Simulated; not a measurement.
EuCd2P2:

```
Eu Cd P
1.0
     4.33973    0.00000    0.00000
    -2.16986    3.75832    0.00000
     0.00000    0.00000    7.13262
Eu Cd P
1 2 2
Direct
  0.00000 0.00000 0.00000
  0.33333 0.66667 0.63841
  0.66667 0.33333 0.36159
  0.33333 0.66667 0.24703
  0.66667 0.33333 0.75297
```

The cell is a database's computed one.

```yaml
Program: an electronic-structure code
Task: single point
Functional: PBEsol
Potentials_or_basis: built-in PAW
Cutoff: "420 eV (not typed: the program's choice for these potentials)"
k_mesh: 7 × 7 × 4
Occupations: fermi-dirac, width 0.05 eV
Spin: collinear spin, ferromagnetic start
Starting_moments: "[7.0, 0.0, 0.0, 0.0, 0.0] μB"
```

On this cell: pressure -2.9 GPa; largest force 0.064 eV/Å; net moment 6.97 μB per cell; site moments Eu +6.76; Cd +0.00; P -0.02 μB; band gap on the k mesh none (metal or under the smearing width).

The same run follows on a disturbed copy (atoms moved at random, drawn with an rms of 0.05 Å):

```
Eu Cd P
1.0
     4.33973    0.00000    0.00000
    -2.16986    3.75832    0.00000
     0.00000    0.00000    7.13262
Eu Cd P
1 2 2
Direct
  0.99931 0.98430 0.99909
  0.33477 0.66881 0.63853
  0.66112 0.33736 0.35814
  0.34221 0.66351 0.24577
  0.66069 0.33224 0.75664
```

Q: What does the disturbed cell give?

A: The energy (extrapolated to zero smearing) moves by +4.6 meV/atom; pressure -3.0 GPa; largest force 0.396 eV/Å; net moment 6.97 μB per cell; site moments Eu +6.75; Cd +0.00; P -0.02 μB; band gap on the k mesh none (metal or under the smearing width).

Forces in eV/Å, atoms in the order of the input:
```
Eu  -0.059  0.139  0.002
Cd  -0.101 -0.047 -0.007
Cd   0.349 -0.156  0.103
P   -0.361  0.090 -0.011
P    0.172 -0.027 -0.088
```

Stress tensor (GPa, compression positive):
```
-2.61 -0.47  0.21
-0.47 -2.80 -0.06
 0.21 -0.06 -3.47
```

Caveats: spin-orbit coupling is left out, which moves the levels of the heavy elements; a cell with one magnetic atom can't hold antiferromagnetic order, which such compounds often take; without U or exact exchange the f levels are misplaced, which can close gaps and shift moments and volumes; the PAW data sets come from PBE, with cores solved anew for the run's functional, which leaves a small shift of forces and pressure.

Timing: of two timed runs behind this (PBEsol single point; inputs of 5 atoms), the shorter took 15 s of wall time and the longer 87 s, on 2 threads of Arm Neoverse V2. Launch command: `dft run input.yaml --threads 2 --pin off --max-ram 5632MiB --backend cpu --events-out ev --progress --plain --runs-dir out`. The hosts were shared, so the times are rough. The program was a development build.
